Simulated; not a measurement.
## How settings move the G0W0 gap of PbS (R3m)

A 2-atom cell of PbS (R3m) from a materials database, relaxed with r2SCAN+rVV10; one-shot G0W0 without spin-orbit coupling. Calculated for a static, non-magnetic cell.

```
CELL_PARAMETERS angstrom
2.10051 1.21273 3.43019
-2.10051 1.21273 3.43019
0.00000 -2.42546 3.43019
ATOMIC_POSITIONS crystal
Pb 0.97814 0.97814 0.97814
S 0.47746 0.47746 0.47746
```

Gaps are read over the mesh points alone. G0W0 values are finite-basis, finite-mesh values.
```
 start       potentials      frequency model   mesh  empty bands  screening cutoff (eV)  Kohn-Sham gap (eV)  G0W0 gap (eV)       rough cost
r2SCAN              PAW  contour deformation  4×4×4           85                     80                0.63           0.57  70 core-seconds
r2SCAN              PAW  contour deformation  4×4×4          197                    140                0.63           0.69   5 core-minutes
r2SCAN              PAW  contour deformation  4×4×4          362                    210                0.63           0.79  17 core-minutes
 HSE06              PAW  contour deformation  4×4×4          197                    140                0.81           0.77   7 core-minutes
   PBE              PAW  contour deformation  4×4×4          197                    140                0.38           0.51   4 core-minutes
r2SCAN              PAW     Godby-Needs pole  4×4×4          197                    140                0.63           0.61   4 core-minutes
r2SCAN              PAW  contour deformation  6×6×6           85                     80                0.63           0.62   8 core-minutes
r2SCAN  norm-conserving  contour deformation  4×4×4          197                    140                0.65           0.67   7 core-minutes
```

The quasiparticle gap on this mesh is 0.79 eV (direct at L), against 0.63 eV from r2SCAN: +0.16 eV. Renormalisation factors Z lie between 0.66 and 0.77.

Raising bands and cutoff together moves the gap by +0.12 eV (80 to 140 eV), then +0.10 eV (140 to 210 eV); the last step is still large, so the basis limit isn't reached. Starting from HSE06 (0.81 eV against r2SCAN's 0.63 eV) gives 0.77 eV, +0.08 eV from G0W0@r2SCAN at the same screening cutoff. Starting from PBE (0.38 eV against r2SCAN's 0.63 eV) gives 0.51 eV, -0.18 eV from G0W0@r2SCAN at the same screening cutoff. The Godby-Needs plasmon pole differs from contour deformation by -0.08 eV. A 6×6×6 mesh in place of 4×4×4 changes the opening over r2SCAN by +0.06 eV (the gap on the mesh by +0.05 eV). Norm-conserving potentials (wave cutoff 850 eV against 500 eV) shift the quasiparticle gap by -0.02 eV and the r2SCAN gap by +0.02 eV. On these meshes the dielectric constant comes out too large, which adds an error that these runs don't bound. r2SCAN runs take a wave cutoff of 500 eV.

Hardware used for the timed runs behind this: 2 threads of Arm Neoverse N1. The hosts were shared, and the program was a development build.
